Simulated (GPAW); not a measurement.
A run of GPAW 26.7.0 is set up as follows.

run.py

```python
from ase import Atoms
from ase.dft.bandgap import bandgap
from ase.io import write
from ase.units import Bohr, GPa
from gpaw import GPAW, PW, setup_paths
from gpaw.elf import elf_from_dft_calculation

setup_paths.insert(0, '.')

atoms = Atoms(['Zr', 'Se', 'S'],
              cell=[[3.7500238339, 0.0, 0.0],
                    [-1.8750119169, 3.2476159049, 0.0],
                    [0.0, 0.0, 6.2348208942]],
              scaled_positions=[[0.0, 0.0, 0.01250955],
                                [0.6666666667, 0.3333333333, 0.75337843],
                                [0.3333333333, 0.6666666667, 0.23411203]],
              pbc=True)

calc = GPAW(mode=PW(600),
            xc='PBEsol',
            kpts={'size': (8, 8, 5), 'gamma': True},
            occupations={'name': 'fermi-dirac', 'width': 0.05},
            nbands=24,
            convergence={'density': 1e-05, 'energy': 1e-05},
            maxiter=150,
            txt='gpaw.txt')
atoms.calc = calc
energy = atoms.get_potential_energy()
forces = atoms.get_forces()
stress = atoms.get_stress()
calc.write('gs.gpw')
write('result.traj', atoms)
print(f'Energy: {energy:.6f} eV')
print('Forces (eV/A):')
print(forces.round(4))
print('Stress (GPa):', (stress / GPa).round(3))
print('Fermi level:', round(calc.get_fermi_level(), 4), 'eV')
print(f'Gap: {bandgap(calc)[0]:.4f} eV, direct: {bandgap(calc, direct=True)[0]:.4f} eV')

# fields on the real-space grid
write('density.cube', atoms, data=calc.get_pseudo_density() * Bohr**3)
write('potential.cube', atoms, data=calc.get_electrostatic_potential())
write('elf.cube', atoms, data=elf_from_dft_calculation(calc).data)
```

Potentials or basis: PAW data sets generated in the run's folder for this functional, pw.

Run with:

```bash
$ gpaw-setup -f PBEsol S Se Zr
$ OMP_NUM_THREADS=1 python run.py
```

Question: Estimate the pressure.

Answer: -2.7 GPa.

Question: Estimate the largest force.

Answer: 0.198 eV/Å.

Stress tensor (GPa, compression positive):
```
-3.24  0.00  0.00
 0.00 -3.24  0.00
 0.00  0.00 -1.52
```

Caveat: an odd mesh through Γ misses points on the zone boundary, where band edges often lie; this functional lacks dispersion, which binds the layers, so the pressure and a relaxed spacing across them are unreliable.

The PBEsol single point behind this (3 atoms in its input) needed 44 s on one thread of Arm Neoverse V2. The host was shared with other jobs.
